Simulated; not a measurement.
Crystal: NbPS.

```xyz
6
Lattice="-1.7190 2.3625 5.9400 1.7190 -2.3625 5.9400 1.7190 2.3625 -5.9400" Properties=species:S:1:pos:R:3 pbc="T T T"
Nb    0.0000    2.3625    1.4636
Nb    1.7190    0.0000    4.4764
S     0.0000    0.0000    2.5186
S     0.0000    0.0000    9.3614
P     0.0000    1.2521    5.9400
P     1.7190    1.1104    0.0000
```

- Program: an electronic-structure code
- Task: single point
- Functional: PBE
- Potentials or basis: built-in PAW
- Cutoff: 420 eV (not typed: the program's choice for these potentials)
- k mesh: 10 × 10 × 10
- Occupations: fermi-dirac, width 0.05 eV
- Spin: no spin polarisation

On this cell: pressure 2.5 GPa; largest force 0.234 eV/Å; band gap on the k mesh none (metal or under the smearing width).

The same run follows on a disturbed copy (atoms moved at random, drawn with an rms of 0.05 Å):

```
CELL_PARAMETERS angstrom
-1.71900 2.36250 5.94000
1.71900 -2.36250 5.94000
1.71900 2.36250 -5.94000
ATOMIC_POSITIONS crystal
Nb 0.63007 0.14744 0.52686
Nb 0.38062 0.86092 0.48556
S 0.22264 0.21692 0.01508
S 0.79489 0.78980 0.01042
P 0.75380 0.51178 0.27264
P 0.22906 0.51844 0.74183
```

Problem. What changes?

Solution. The energy (extrapolated to zero smearing) moves by +21.9 meV/atom; pressure 3.0 GPa; largest force 1.563 eV/Å; band gap on the k mesh none (metal or under the smearing width).

Forces in eV/Å, atoms in the order of the input:
```
Nb  -0.595 -0.121 -0.137
Nb   1.425 -0.339 -0.547
S   -0.164 -0.283  0.085
S    0.214 -0.121  0.159
P   -0.555  0.265  0.512
P   -0.325  0.598 -0.072
```

Stress tensor (GPa, compression positive):
```
 2.81 -0.40 -1.24
-0.40  1.98  0.20
-1.24  0.20  4.32
```

Cost: of two timed runs behind this (PBE single point; inputs of 6 atoms), the shorter took 10 s of wall time and the longer 49 s, on 2 threads of Intel Xeon at 2.7 GHz. Launch command: `dft run input.yaml --threads 2 --pin off --max-ram 5120MiB --backend cpu --events-out ev --progress --plain --runs-dir out`. The hosts were shared, so the times are rough. The program was a development build.
